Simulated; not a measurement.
EuFe2As2:

```
Eu As Fe
1.0
    -1.95310    1.95310    6.06235
     1.95310   -1.95310    6.06235
     1.95310    1.95310   -6.06235
Eu As Fe
1 2 2
Direct
  0.00000 0.00000 0.00000
  0.63750 0.63750 0.00000
  0.36250 0.36250 0.00000
  0.75000 0.25000 0.50000
  0.25000 0.75000 0.50000
```

Base run:

| Item | Value |
| --- | --- |
| Program | unnamed code |
| Functional | LDA |
| Potentials or basis | built-in PAW |
| Cutoff | 420 eV |
| Density cutoff | 1680 eV |
| k mesh | 10 × 10 × 10 |
| Occupations | fermi-dirac, width 0.05 eV |
| Spin | collinear spin, ferromagnetic start |
| Starting moments | [7.0, 0.0, 0.0, 3.0, 3.0] μB |

Its results: band gap on the k mesh none (metal or under the smearing width); pressure -14.4 GPa; net moment 8.03 μB per cell; site moments Eu +6.76; As -0.04; Fe +0.56 μB; largest force 1.357 eV/Å.

Problem. After a change of settings the same cell gave: band gap on the k mesh none (metal or under the smearing width); pressure -0.4 GPa; net moment 8.29 μB per cell; site moments Eu +6.79; As -0.05; Fe +0.69 μB; largest force 0.586 eV/Å. Which change was it?
A. functional from LDA to BLYP
B. functional from LDA to PBEsol
C. functional from LDA to r2SCAN; cutoff from 420 eV to 500 eV; density cutoff from 1680 eV to 2000 eV

Solution. A.

BLYP binds less tightly than LDA, so the same cell stands under more pressure.

Caveats: spin-orbit coupling is left out, which moves the levels of the heavy elements; without U or exact exchange the f levels are misplaced, which can close gaps and shift moments and volumes; only a ferromagnetic start was run, and an antiferromagnetic order may lie lower in energy; the PAW data sets come from PBE, with cores solved anew for the run's functional, which leaves a small shift of forces and pressure; forces of over 1 eV/Å show positions far from the minimum, so gaps and moduli don't describe the material at rest (some runs); the potentials were made for another functional, which shifts forces and pressure (some runs).

Not every run made on this cell is shown here.

Wall times with 5 atoms in the input: LDA band structure, 45 s; BLYP band structure, 63 s; r2SCAN band structure, 89 s; PBEsol band structure, 3.2 min. They ran on 2 threads of various AMD EPYC and Intel Xeon processors. Launch command: `dft run input.yaml --threads 2 --pin off --max-ram 5632MiB --backend cpu --events-out ev --progress --plain --runs-dir out`. Each time covers all that its run computed. The hosts were shared, so the times are rough. The program was a development build.
